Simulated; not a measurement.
# InMo3Se3: 113In NMR of the central transition

Cell: a computed structure from the Materials Project (it need not be an observed phase), atoms as given.

```cif
data_structure
_symmetry_space_group_name_H-M 'P 1'
_symmetry_Int_Tables_number 1
_cell_length_a 9.2076
_cell_length_b 9.2076
_cell_length_c 4.5135
_cell_angle_alpha 90.000
_cell_angle_beta 90.000
_cell_angle_gamma 120.000
_cell_volume 331.39
loop_
_atom_site_label
_atom_site_type_symbol
_atom_site_fract_x
_atom_site_fract_y
_atom_site_fract_z
_atom_site_occupancy
In1 In 0.33333 0.66667 0.25000 1
In2 In 0.66667 0.33333 0.75000 1
Mo3 Mo 0.15722 0.98265 0.25000 1
Mo4 Mo 0.01735 0.17457 0.25000 1
Mo5 Mo 0.82543 0.84278 0.25000 1
Mo6 Mo 0.84278 0.01735 0.75000 1
Mo7 Mo 0.98265 0.82543 0.75000 1
Mo8 Mo 0.17457 0.15722 0.75000 1
Se9 Se 0.96572 0.65136 0.25000 1
Se10 Se 0.34864 0.31436 0.25000 1
Se11 Se 0.68564 0.03428 0.25000 1
Se12 Se 0.03428 0.34864 0.75000 1
Se13 Se 0.65136 0.68564 0.75000 1
Se14 Se 0.31436 0.96572 0.75000 1
```

Sites (sets of like atoms) are named by element and the number of their first atom in this list.

All values are calculated (DFT, r2SCAN, plane waves and PAW, scalar-relativistic, 500 eV cutoff, Γ-centred 4×4×7 k-points, Fermi–Dirac smearing 0.05 eV), not measured.

113In has I = 9/2 and Q = 761.0 mb (Pyykkö 2018); at 35.2 T its Larmor frequency is ν₀ = 329.7 MHz (from the bare nuclear moment; shielding lowers the observed one by a per cent or two). Only the quadrupole interaction is simulated: positions count from each site's isotropic chemical shift, and shift anisotropy, dipolar and J coupling are left out.

Problem. What does the 113In spectrum (static powder) show for each site?

Solution. 

```tsv
site	first shell	C_Q (MHz)	η	P_Q (MHz)	δ_QIS (ppm)	breadth (kHz)
In	9 Se at 3.32–3.63 Å	82.1	0.00	82.1	-86.1	148
```

δ_QIS = −(ν_Q²/30ν₀²)[I(I+1) − 3/4](1 + η²/3) × 10⁶ ppm with ν_Q = 3|C_Q|/[2I(2I−1)]; it falls as 1/B₀² in ppm, and the breadth as 1/B₀ in kHz.

An axis of threefold or higher order runs through In, so V_zz lies along it and η is zero.

The largest force is 0.4 eV/Å, so the atoms aren't at the calculated equilibrium and relaxing them would move these values. Without spin–orbit coupling (the program notes it for In) the gradients can shift by some per cent, and by up to a factor of two, as the program warns.

Run time: the run behind this (14 atoms in its input) took 2.6 min (wall time) on one thread of Arm Neoverse V1. Command: `dft run input.yaml --threads 1 --pin off --max-ram 2560MiB --backend cpu --events-out ev --progress --plain --runs-dir out`. The host was shared, and the program was a development build.
